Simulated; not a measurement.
# CdTe (F-43m): notebook

The runs below take CdTe through band structure, single point, equation of state, with LDA, PBE+D3(BJ).

Everything below comes from runs of the program. Logs are shortened: lines on timing, memory, paths and dates and some standing lists are left out, and cuts for length are marked.

**Measured values to compare with.**

A printed reference work, data compilation reports, for a bulk crystal of CdTe at 0 K: band gap 1.607 eV.

“Multiscale insight into the Cd1-xZnxTe vibrational-mechanical properties -- High-pressure experiments and ab initio calculations”, 2023, arxiv:2306.14539 quotes, for a powder of CdTe: bulk modulus 42 ± 2 GPa.

The results are compared with them further down.

## 1. The structure

The structure is cubic, space group F-43m (No. 216). The conventional cell has a = 6.410 Å, b = 6.410 Å, c = 6.410 Å, α = 90.00°, β = 90.00°, γ = 90.00°. Te (site symmetry -43m) is surrounded by 4 Cd at 2.78 Å. Around Cd (site symmetry -43m) lie 4 Te at 2.78 Å.

## 2. Band structure, LDA, spin-orbit coupling, no magnetisation

The input, input.yaml:

```yaml
crystal:
  lattice:
    - [0.0, 3.205, 3.205]
    - [3.205, 0.0, 3.205]
    - [3.205, 3.205, 0.0]
  atoms:
    - { symbol: Te, position: [0.75, 0.75, 0.75] }
    - { symbol: Cd, position: [0.0, 0.0, 0.0] }
hamiltonian:
  xc: lda
  pseudopotentials: { kind: paw_fr }
magnetization:
  noncollinear: true
  spin_orbit: true
kpoints:
  mp_grid: { grid: [7, 7, 7] }
  band_path:
    path:
      - [[0.0, 0.0, 0.0], [0.5, 0.0, 0.5], [0.5, 0.25, 0.75], [0.375, 0.375, 0.75], [0.0, 0.0, 0.0], [0.5, 0.5, 0.5], [0.625, 0.25, 0.625], [0.5, 0.25, 0.75], [0.5, 0.5, 0.5], [0.375, 0.375, 0.75]]
      - [[0.625, 0.25, 0.625], [0.5, 0.0, 0.5]]
    npoints: 14
scf:
  occupations: { method: fermi_dirac, width: 0.05 }
  n_extra_bands: 6
output:
  forces: true
  stress: true
  eigenvalues: true
  fatbands: true
```

Potentials or basis: built-in PAW.

Launch:

```bash
$ dft run input.yaml --threads 2 --pin off --max-ram 5120MiB --backend cpu --events-out ev --progress --plain --runs-dir out
```

The log of the run:

```text
Warning: RAYON_NUM_THREADS=2 ignored (pool sized by the plan → 2); use --threads N
scf.n_extra_bands = 6 over 36 filled bands (N_el = 36.0): the run solves 42 bands
Engine: dft, aarch64-unknown-linux-gnu
Pseudopotentials: kind: paw_fr
Pseudopotential: Te, paw_fr, valence charge 16, recommended cutoff 420 eV (normal), Te.paw#standard-fr
Pseudopotential: Cd, paw_fr, valence charge 20, recommended cutoff 420 eV (normal), Cd.paw#standard-fr
Functional definition: SPW92
  exchange = slater_x
  correlation = pw_c
non-collinear run that drives no moment, with spin-orbit: no starting moment large enough to seed its density (crystal.atoms[].spin), no starting occupations that ask for one, no magnetisation constraint and no magnetic field, so the semilocal B_xc is pinned to zero
Crystal: 2 atoms, lattice volume = 65.844 Å³
Basis set: ecut = 420 eV, 1243 PW (Γ)
Bands: 42, of which v1, the nominal top of the filled ones, is band 36 counted from 1 (35 counted from 0)
Symmetry: 24 space group operations + 24 with time reversal
Magnetic group: BNS 216.75 (UNI 1577), of the structure as read, at distance tolerance 4.0e-5 Å
k-points: 20 of 343 (time reversal used)
Projection manifold: j_resolved (fully-relativistic pseudo-atomic orbitals)
Non-local potential: Te, projectors of the file, l = 0: 2, l = 1: 4, l = 2: 4, l = 3: 4
Non-local potential: Cd, projectors of the file, l = 0: 3, l = 1: 4, l = 2: 4, l = 3: 2
PAW form: soft (Blöchl's): semilocal exchange-correlation on the pseudo side does not see the compensation charge
PAW frozen core: Te, regenerated for the run's functional, and the local potential with it (the file was generated under x = pbe(κ = 0.804, μ = 0.2195149727645171), c = pbe(β = 0.06672455060314922))
PAW frozen core: Cd, regenerated for the run's functional, and the local potential with it (the file was generated under x = pbe(κ = 0.804, μ = 0.2195149727645171), c = pbe(β = 0.06672455060314922))
PAW one-centre angular grid: Te, 590 points (default); XC on 64 Gauss nodes
PAW one-centre angular grid: Cd, 590 points (default); XC on 64 Gauss nodes
Initial density: superposition of atomic densities (chi_scale 0.1, normalization cell, long waves kept (reshape's long-wave potential 0.00 eV rms))
Initial wavefunctions: pseudopotential atomic-orbital guess
Functional: x = slater, c = lda
SCF iter   1: F=—  HF=-14951.091010 eV  |F-HF|=—  |Δ(HF+E_count)|=         —  Δρ=2.07e-2  dr2=2.02e-1  dr2_m=0.00e0 (ungated)  ethr=3.10e-3  |M|=0.00e0 ∫|m|=0.00e0 μB  |m|>n=0.0e0 m-floor=0.0e0 τ_xc=0.0e0  β_m=0.30  ⟨swp⟩=10.2  Hψ=4546  notcnv=0
preconditioner: auto → none  [insulator: Δε(μ)=0.354 eV  Ē_g=10.986 eV  σ=0.050 eV  W_gap=0.94  n_scr=14 (ndim 8)  ℏωp=19.4 eV  f_vac=0.142  D(μ)=0.01/eV (n_scr^D=0)  ε∞_Penn≈4.1]
SCF iter   2: F=—  HF=-14951.037632 eV  |F-HF|=—  |Δ(HF+E_count)|=   5.34e-2  Δρ=1.21e-2  dr2=7.08e-2  dr2_m=0.00e0 (ungated)  ethr=5.62e-4  |M|=0.00e0 ∫|m|=0.00e0 μB  |m|>n=0.0e0 m-floor=0.0e0 τ_xc=0.0e0  β_m=0.48  ⟨swp⟩=3.0  Hψ=1629  notcnv=0  defer=32
SCF iter   3: F=—  HF=-14951.016396 eV  |F-HF|=—  |Δ(HF+E_count)|=   2.12e-2  Δρ=3.22e-3  dr2=4.27e-3  dr2_m=0.00e0 (ungated)  ethr=1.97e-4  |M|=0.00e0 ∫|m|=0.00e0 μB  |m|>n=0.0e0 m-floor=0.0e0 τ_xc=0.0e0  β_m=0.49  ⟨swp⟩=2.0  Hψ=1456  notcnv=0  defer=32
SCF iter   4: F=—  HF=-14951.015271 eV  |F-HF|=—  |Δ(HF+E_count)|=   1.12e-3  Δρ=5.84e-4  dr2=9.12e-5  dr2_m=0.00e0 (ungated)  ethr=1.19e-5  |M|=0.00e0 ∫|m|=0.00e0 μB  |m|>n=0.0e0 m-floor=0.0e0 τ_xc=0.0e0  β_m=0.55  ⟨swp⟩=2.0  Hψ=1156  notcnv=0  defer=32
SCF iter   5: F=—  HF=-14951.015257 eV  |F-HF|=—  |Δ(HF+E_count)|=   1.44e-5  Δρ=1.40e-4  dr2=5.45e-6  dr2_m=0.00e0 (ungated)  ethr=2.53e-7  |M|=0.00e0 ∫|m|=0.00e0 μB  |m|>n=0.0e0 m-floor=0.0e0 τ_xc=0.0e0  β_m=0.68  ⟨swp⟩=2.0  Hψ=1380  notcnv=0  defer=32
SCF iter   6: F=—  HF=-14951.015258 eV  |F-HF|=—  |Δ(HF+E_count)|=   1.29e-6  Δρ=2.63e-5  dr2=8.02e-7  dr2_m=0.00e0 (ungated)  ethr=1.51e-8  |M|=0.00e0 ∫|m|=0.00e0 μB  |m|>n=0.0e0 m-floor=0.0e0 τ_xc=0.0e0  β_m=0.60  ⟨swp⟩=2.2  Hψ=1242  notcnv=0  defer=32
SCF iter   7: F=-14951.015258 eV  HF=-14951.015258 eV  |F-HF|=1.61e-9  |Δ(HF+E_count)|=   2.82e-7  Δρ=7.90e-6  dr2=1.69e-8  dr2_m=0.00e0 (ungated)  ethr=2.78e-10  |M|=0.00e0 ∫|m|=0.00e0 μB  |m|>n=0.0e0 m-floor=0.0e0 τ_xc=0.0e0  ⟨swp⟩=7.8  Hψ=3807  notcnv=0
SCF 1 converged in 7 iterations: F = -14951.015258 eV  dr2 = 1.69e-8
NSCF: frozen V_eff on 142 k-points
SCF converged after 7 iterations
Magnetization: |M| = 0.0000 μB,  M = (+0.0000, +0.0000, +0.0000) μB
Absolute magnetization: 0.0000 μB (∫|m|)
  site 0: m = (+0.0000, +0.0000, +0.0000) μB, |m| = 0.0000 μB  (R = 1.14 Å)
  site 1: m = (+0.0000, +0.0000, +0.0000) μB, |m| = 0.0000 μB  (R = 1.14 Å)
Free energy (F): -14951.015258 eV
Harris-Foulkes:  -14951.015258 eV  (|F-HF|=1.61e-9)
Internal energy: -14951.015124 eV  (E = F + TS)
E sigma→0 (E₀):  -14951.015191 eV
Entropy (-TS):   -0.000135 eV (-0.067 meV/atom)
Fermi energy:    8.091939 eV
--- Per-component energies (eV) ---
  E_band       = -786.508478
  E_kinetic    = 687.965798
  E_local      = -5358.350631  (includes V_loc(G=0)·N_el)
  E_nonlocal   = -265.316548
  E_hartree    = 2699.769256
  E_xc         = -299.775258
  E_vxc        = -326.752698  (∫ρ·V_xc dr)
  E_paw        = -8462.019002  (= ΣΔE_a)
  E_vpaw       = -923.595942  (= ΣTr[D̂ρ^β])
  E_aug_tail   = -0.000224  (compensation charges beyond the density's cutoff)
  E_ewald      = -3954.745301
  E_core_change = 1.456786  (= ΣΔE_core)
  E_smearing   = -0.000135  (= −TS)
  E_closure    = -0.000000  (closes the sum)
  Σ components = -14951.015258   (vs F -14951.015258, Δ=0.00e0)
--- Forces (eV/Å), atoms counted from 1 ---
  atom   1  Te     0.00000000    -0.00000000    -0.00000000
  atom   2  Cd    -0.00000000    -0.00000000    -0.00000000
  max |Σ_I F_I| component: 9.25e-17 eV/Å
--- Stress (GPa, compression-positive) ---
       -0.005740      -0.000000      -0.000000
        0.000000      -0.005740       0.000000
        0.000000       0.000000      -0.005740
  P = ⅓ Tr σ = -0.0057 GPa (-0.057 kbar)
--- Band table (eV; the first three rows and the last of 20) ---
  k-point 0: bands = ["-94.3295", "-94.3295", "-59.5829", "-59.5829", "-53.6776", "-53.6776", "-53.6776", "-53.6776", "-29.2637", "-29.2637", "-29.2637", "-29.2637", "-27.7938", "-27.7938", "-27.7873", "-27.7873", "-27.7873", "-27.7873", "-3.8332", "-3.8332", "-1.0705", "-1.0705", "-1.0705", "-1.0705", "-0.5347", "-0.5347", "-0.2938", "-0.2938", "-0.2938", "-0.2938", "7.0077", "7.0077", "7.9064", "7.9064", "7.9064", "7.9064", "8.2376", "8.2376", "11.8787", "11.8787", "12.2476", "12.2476"]
  k-point 1: bands = ["-94.3295", "-94.3295", "-59.5829", "-59.5829", "-53.6776", "-53.6776", "-53.6776", "-53.6776", "-29.2638", "-29.2637", "-29.2637", "-29.2637", "-27.7937", "-27.7937", "-27.7873", "-27.7873", "-27.7873", "-27.7872", "-3.7513", "-3.7513", "-1.0768", "-1.0540", "-1.0301", "-1.0301", "-0.5037", "-0.5037", "-0.2984", "-0.2905", "-0.2905", "-0.2697", "5.9915", "5.9915", "7.1702", "7.1702", "7.6996", "7.7170", "9.2868", "9.2868", "12.1054", "12.1054", "12.3164", "12.3164"]
  k-point 2: bands = ["-94.3295", "-94.3295", "-59.5829", "-59.5829", "-53.6777", "-53.6777", "-53.6776", "-53.6776", "-29.2638", "-29.2637", "-29.2637", "-29.2637", "-27.7936", "-27.7936", "-27.7874", "-27.7874", "-27.7871", "-27.7870", "-3.5660", "-3.5660", "-1.0699", "-1.0415", "-0.9146", "-0.9146", "-0.4394", "-0.4394", "-0.2773", "-0.2413", "-0.2241", "-0.2241", "4.3004", "4.3004", "6.7770", "6.7770", "7.3247", "7.3443", "9.4628", "9.4628", "12.6366", "12.6366", "12.8551", "12.8624"]
  k-point 19: bands = ["-94.3295", "-94.3295", "-59.5829", "-59.5829", "-53.6777", "-53.6777", "-53.6777", "-53.6777", "-29.2637", "-29.2636", "-29.2636", "-29.2634", "-27.7934", "-27.7933", "-27.7873", "-27.7871", "-27.7871", "-27.7870", "-3.2883", "-3.2656", "-0.9960", "-0.9580", "-0.9291", "-0.6393", "-0.3691", "-0.3426", "-0.2580", "-0.2327", "0.1426", "0.2861", "3.0634", "3.3235", "4.7112", "5.0455", "5.6300", "5.7327", "11.1190", "11.2824", "12.2351", "12.4836", "13.3950", "13.4946"]
```

Run time: 46 s. Hardware: 2 threads of Arm Neoverse V1, shared host; peak memory 0.64 GiB.

What came out:

```yaml
Free_energy: -14951.0153 eV
Pressure: 0.0 GPa
Band_gap_on_the_k_mesh: 0.33 eV, direct
Band_gap_along_the_path: 0.33 eV, direct
```

Levels at the corners of the path, in eV from the valence-band top:
| point | band 33 | band 34 | band 35 | band 36 | band 37 | band 38 | band 39 | band 40 |
| --- | --- | --- | --- | --- | --- | --- | --- | --- |
| Γ | 0.00 | 0.00 | 0.00 | 0.00 | 0.33 | 0.33 | 3.97 | 3.97 |
| X | -2.47 | -2.47 | -2.12 | -2.12 | 2.10 | 2.10 | 2.27 | 2.27 |
| W | -3.08 | -2.62 | -2.61 | -2.60 | 3.72 | 4.16 | 4.26 | 4.33 |
| K | -3.21 | -2.92 | -1.95 | -1.92 | 2.44 | 2.47 | 4.05 | 4.26 |
| Γ | 0.00 | 0.00 | 0.00 | 0.00 | 0.33 | 0.33 | 3.97 | 3.97 |
| L | -1.41 | -1.41 | -0.86 | -0.86 | 1.39 | 1.39 | 4.75 | 4.75 |
| U | -3.21 | -2.92 | -1.95 | -1.92 | 2.44 | 2.47 | 4.05 | 4.26 |
| W | -3.08 | -2.62 | -2.61 | -2.60 | 3.72 | 4.16 | 4.26 | 4.33 |
| L | -1.41 | -1.41 | -0.86 | -0.86 | 1.39 | 1.39 | 4.75 | 4.75 |
| K | -3.21 | -2.92 | -1.95 | -1.92 | 2.44 | 2.47 | 4.05 | 4.26 |
| U | -3.21 | -2.92 | -1.95 | -1.92 | 2.44 | 2.47 | 4.05 | 4.26 |
| X | -2.47 | -2.47 | -2.12 | -2.12 | 2.10 | 2.10 | 2.27 | 2.27 |

Caveat: the PAW data sets come from PBE, with cores solved anew for the run's functional, which leaves a small shift of forces and pressure.

[end of part 1 of 2]
